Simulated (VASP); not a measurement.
# SnS (Pnma) in VASP: single point with LDA

Aim: the single point of SnS with LDA.

Program: VASP 6.6.1. These are calculated values, not measurements. Logs are shortened: lines on timing, memory, paths and dates and some standing lists are left out, and cuts for length are marked.

## Step 1: The undisturbed crystal

It takes space group Pnma (No. 62, orthorhombic). The conventional cell has a = 11.200 Å, b = 3.987 Å, c = 4.334 Å, α = 90.00°, β = 90.00°, γ = 90.00°. Sn (site symmetry m) is surrounded by 3 S at 2.63 to 2.67 Å. S (site symmetry m) has 3 Sn at 2.63 to 2.67 Å as nearest neighbours.

## Step 2: Single point, LDA (volume scaled by 1.25)

run.py

```python
from ase.calculators.vasp import Vasp
from ase.dft.bandgap import bandgap
from ase.io import read

atoms = read('SnS.cif', primitive_cell=True, subtrans_included=False)
calc = Vasp(
    directory='calc',
    xc='lda',
    pp='LDA',
    setups='recommended',
    prec='Normal',
    encut=520,
    ediff=1e-07,
    ismear=-1,
    sigma=0.1,
    lreal=False,
    lasph=True,
    nelm=60,
    algo='Normal',
    isif=2,
    lwave=False,
    lcharg=True,
    lelf=True,
    lvhar=True,
    kpts=[3, 6, 6],
    gamma=True,
)
atoms.calc = calc

print('energy (eV):', atoms.get_potential_energy())
print('free energy (eV):', atoms.get_potential_energy(force_consistent=True))
print('forces (eV/A):')
print(atoms.get_forces())
print('stress (eV/A^3, Voigt):', atoms.get_stress())
print('Fermi level (eV):', calc.get_fermi_level())
gap, top, bottom = bandgap(calc)
print('band gap (eV):', gap, 'from (spin, k, band)', top, 'to', bottom)
```

SnS.cif

```cif
data_SnS
_cell_length_a 12.06483426
_cell_length_b 4.29486555
_cell_length_c 4.66865997
_cell_angle_alpha 90.00000000
_cell_angle_beta 90.00000000
_cell_angle_gamma 90.00000000
_space_group_name_H-M_alt 'Pnma'
_space_group_name_Hall '-P 2ac 2n'
_space_group_IT_number 62
loop_
_space_group_symop_operation_xyz
'x,y,z'
'-x,-y,-z'
'-x+1/2,-y,z+1/2'
'x+1/2,y,-z+1/2'
'x+1/2,-y+1/2,-z+1/2'
'-x+1/2,y+1/2,z+1/2'
'-x,y+1/2,-z'
'x,-y+1/2,z'
loop_
_atom_site_label
_atom_site_type_symbol
_atom_site_symmetry_multiplicity
_atom_site_Wyckoff_symbol
_atom_site_fract_x
_atom_site_fract_y
_atom_site_fract_z
_atom_site_occupancy
Sn1 Sn 4 c 0.8806000000 0.7500000000 0.8802000000 1
S1 S 4 c 0.1492000000 0.7500000000 0.5207000000 1
```

Potentials or basis: VASP PAW LDA potentials, release 64 (Sn_d, S).

On the command line:

```sh
> python run.py
```

What it wrote:

```text
energy (eV): -38.33459409
free energy (eV): -38.33531404
forces (eV/A):
[[-0.95724858  0.         -0.65839447]
 [ 0.95724858 -0.          0.65839447]
 [ 0.95724858 -0.         -0.65839447]
 [-0.95724858 -0.          0.65839447]
 [ 0.46564126  0.         -0.5630066 ]
 [-0.46564126 -0.          0.5630066 ]
 [-0.46564126 -0.         -0.5630066 ]
 [ 0.46564126 -0.          0.5630066 ]]
stress (eV/A^3, Voigt): [ 0.06084356  0.06280276  0.05939162  0.         -0.         -0.        ]
Fermi level (eV): 3.79290837
band gap (eV): 0.9224000000000001 from (spin, k, band) (0, np.int64(16), np.int64(39)) to (0, np.int64(4), np.int64(40))
```

OUTCAR:

```text
ENCUT = 520.000000
   EDIFF = 1.00e-07
   PREC = Normal
   ISIF = 2
   ISMEAR = -1
   NELM = 60
   LASPH = .TRUE.
   LREAL = .FALSE.

 ion  position               nearest neighbor table
   1  0.881  0.750  0.880-   8 2.83   6 2.87   6 2.87
   2  0.119  0.250  0.120-   7 2.83   5 2.87   5 2.87
   3  0.619  0.250  0.380-   6 2.83   8 2.87   8 2.87
   4  0.381  0.750  0.620-   5 2.83   7 2.87   7 2.87
   5  0.149  0.750  0.521-   4 2.83   2 2.87   2 2.87
   6  0.851  0.250  0.479-   3 2.83   1 2.87   1 2.87
   7  0.351  0.250  0.021-   2 2.83   4 2.87   4 2.87
   8  0.649  0.750  0.979-   1 2.83   3 2.87   3 2.87

  LATTYP: Found a simple orthorhombic cell.
 ALAT       =     4.2948655500
 B/A-ratio  =     1.0870328572
 C/A-ratio  =     2.8091296735

  Lattice vectors:

 A1 = (   0.0000000000,   4.2948655500,   0.0000000000)
 A2 = (   0.0000000000,   0.0000000000,   4.6686599700)
 A3 = (  12.0648342600,   0.0000000000,   0.0000000000)

Analysis of symmetry for initial positions (statically):
=====================================================================
 Subroutine PRICEL returns:
 Original cell was already a primitive cell.

 Routine SETGRP: Setting up the symmetry group for a
 simple orthorhombic supercell.

 Subroutine GETGRP returns: Found  8 space group operations
 (whereof  2 operations were pure point group operations)
 out of a pool of  8 trial point group operations.

The static configuration has the point symmetry S_2 .
 The point group associated with its full space group is D_2h.

Analysis of symmetry for dynamics (positions and initial velocities):
[... 151 lines left out ...]
   AEXX    =    0.0000 exact exchange contribution
   IVDW    =     0    specifies the selected vdW correction
   LEPSILON=     F    determine dielectric tensor
   LRPA    =     F    only Hartree local field effects (RPA)
 non-spin polarized calculation
  energy-cutoff  :      520.00
  volume of cell :      241.92
 maximum number of plane-waves:      6546
   NGX = 45   NGY = 15   NGZ = 17

 number of electron      80.0000105 magnetization

 Free energy of the ion-electron system (eV)
  ---------------------------------------------------
  ext. energy  EPLUGINS =         0.00000000
  ---------------------------------------------------
  free energy    TOTEN  =       -38.33531404 eV

  energy without entropy =      -38.33387413  energy(sigma->0) =      -38.33459409

 E-fermi :   3.7929     XC(G=0):  -9.1780

 val. band max:        3.2716278558   @ k =   0.0000   0.0000   0.3333
 cond. band min:       4.1940039903   @ k =   0.0000   0.3333   0.0000
 fundamental gap:      0.9223761345
 Fermi energy:         3.7929083693

 k-point     1 :       0.0000    0.0000    0.0000
  band No.  band energies     occupation
      1     -17.6429      2.00000
      2     -17.6428      2.00000
      3     -17.6398      2.00000
      4     -17.6390      2.00000
      5     -17.6352      2.00000
      6     -17.6333      2.00000
[... 1213 lines left out ...]
     47       7.2055      0.00000
     48       7.2055      0.00000

 [... further k-points ...]
[... 5 lines left out ...]
  --------------------------------------------------------------------------------------
  -------------------------------------------------------------------------------------
  Total      -14.7189765    -15.1929366    -14.3677305      0.0000000      0.0000000      0.0000000
  in kB      -97.4821313   -100.6211162    -95.1558686      0.0000000      0.0000000      0.0000000
  external PRESSURE =     -97.7530387 kB  Pullay stress =       0.0000000 kB

 VOLUME and BASIS-vectors are now :
 -----------------------------------------------------------------------------
  energy-cutoff  :      520.00
  volume of cell :      241.92
      direct lattice vectors                 reciprocal lattice vectors
    12.064834260  0.000000000  0.000000000     0.082885515  0.000000000  0.000000000
     0.000000000  4.294865550  0.000000000     0.000000000  0.232836159  0.000000000
     0.000000000  0.000000000  4.668659970     0.000000000  0.000000000  0.214194224

 POSITION                                       TOTAL-FORCE (eV/Angst)
 -----------------------------------------------------------------------------------
     10.62429      3.22115      4.10935        -0.957249      0.000000     -0.658394
      1.44054      1.07372      0.55931         0.957249     -0.000000      0.658394
      7.47296      1.07372      1.77502         0.957249     -0.000000     -0.658394
      4.59188      3.22115      2.89364        -0.957249     -0.000000      0.658394
      1.80007      3.22115      2.43097         0.465641      0.000000     -0.563007
     10.26476      1.07372      2.23769        -0.465641     -0.000000      0.563007
      4.23234      1.07372      0.09664        -0.465641     -0.000000     -0.563007
      7.83249      3.22115      4.57202         0.465641     -0.000000      0.563007
 -----------------------------------------------------------------------------------
    total drift:                                0.000000      0.000000      0.000000

  FREE ENERGIE OF THE ION-ELECTRON SYSTEM (eV)
  ---------------------------------------------------
  free  energy   TOTEN  =       -38.3353140401 eV

  energy  without entropy=      -38.3338741327  energy(sigma->0) =      -38.33459409
```

INCAR:

```text
ENCUT = 520.000000
SIGMA = 0.100000
EDIFF = 1.00e-07
ALGO = Normal
PREC = Normal
ISIF = 2
ISMEAR = -1
NELM = 60
LASPH = .TRUE.
LCHARG = .TRUE.
LELF = .TRUE.
LVHAR = .TRUE.
LWAVE = .FALSE.
LREAL = .FALSE.
```

Wall time 4.4 min (1 thread of Intel Xeon Platinum 8259CL at 2.50GHz (Skylake/Cascade Lake), shared host); peak memory 0.36 GiB.

What came out:

```yaml
Free_energy: -38.3353 eV
Pressure: -9.8 GPa
Largest_force: 1.162 eV/Å
Band_gap_on_the_k_mesh: 0.92 eV, indirect (least direct gap 1.11 eV)
```

Forces in eV/Å, atoms in the order of the input:
```
Sn  -0.957  0.000 -0.658
Sn   0.957  0.000  0.658
Sn   0.957  0.000 -0.658
Sn  -0.957  0.000  0.658
S    0.466  0.000 -0.563
S   -0.466  0.000  0.563
S   -0.466  0.000 -0.563
S    0.466  0.000  0.563
```

Stress tensor (GPa, compression positive):
```
 -9.75   0.00   0.00
  0.00 -10.06   0.00
  0.00   0.00  -9.52
```

Caveat: spin-orbit coupling is left out, which moves the levels of the heavy elements; an odd mesh through Γ misses points on the zone boundary, where band edges often lie.
